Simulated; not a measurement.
Method: DFT PBE, scalar-relativistic, plane waves, PAW. Settings: cutoff 420 eV, Γ-centred meshes spaced at most about 0.3 Å⁻¹ (2π included), Gaussian smearing. No spin polarisation.

These are static total energies at zero pressure.

Two forms of NaSbF6 were relaxed alike.

1.

```cif
data_structure
_symmetry_space_group_name_H-M 'Fm-3m'
_symmetry_Int_Tables_number 225
_cell_length_a 8.5043
_cell_length_b 8.5043
_cell_length_c 8.5043
_cell_angle_alpha 90.000
_cell_angle_beta 90.000
_cell_angle_gamma 90.000
_cell_volume 615.05
loop_
_atom_site_label
_atom_site_type_symbol
_atom_site_symmetry_multiplicity
_atom_site_Wyckoff_symbol
_atom_site_fract_x
_atom_site_fract_y
_atom_site_fract_z
_atom_site_occupancy
Na1 Na 4 b 0.50000 0.00000 0.00000 1
Sb1 Sb 4 a 0.00000 0.00000 0.00000 1
F1 F 24 e 0.00000 0.00000 0.77444 1
```

2.

```cif
data_structure
_symmetry_space_group_name_H-M 'P-62c'
_symmetry_Int_Tables_number 190
_cell_length_a 5.9088
_cell_length_b 5.9088
_cell_length_c 10.2626
_cell_angle_alpha 90.000
_cell_angle_beta 90.000
_cell_angle_gamma 120.000
_cell_volume 310.31
loop_
_atom_site_label
_atom_site_type_symbol
_atom_site_symmetry_multiplicity
_atom_site_Wyckoff_symbol
_atom_site_fract_x
_atom_site_fract_y
_atom_site_fract_z
_atom_site_occupancy
Na1 Na 2 a 0.00000 0.00000 0.50000 1
Sb1 Sb 2 d 0.66667 0.33333 0.25000 1
F1 F 12 i 0.82286 0.62508 0.36977 1
```

Question: Which form is favoured at zero pressure, and by what margin per atom?

Answer: Cell 1 is lower, by 130 meV/atom. Cell 1 has space group Fm-3m (No. 225), 19.2 Å³/atom and a gap of 4.93 eV on its mesh; cell 2 has space group P-62c (No. 190), 19.4 Å³/atom and a gap of 3.90 eV. In cell 1, around Na lie 6 F at 2.33 Å; Sb has 6 F at 1.92 Å; F is surrounded by 1 Sb at 1.92 Å and 1 Na at 2.33 Å. In cell 2, Na is surrounded by 6 F at 2.34 Å; Sb is surrounded by 6 F at 1.93 Å; around F lie 1 Sb at 1.93 Å and 1 Na at 2.34 Å. Origin: cell 1, reached from a cell as deposited in COD, among other starts; cell 2, invented.

These runs have no spin–orbit coupling, which can matter for Sb. Kohn–Sham gaps at this level usually fall short of measured ones. The missing spin–orbit coupling can work the other way here. Cells relaxed within their symmetry can be saddle points.
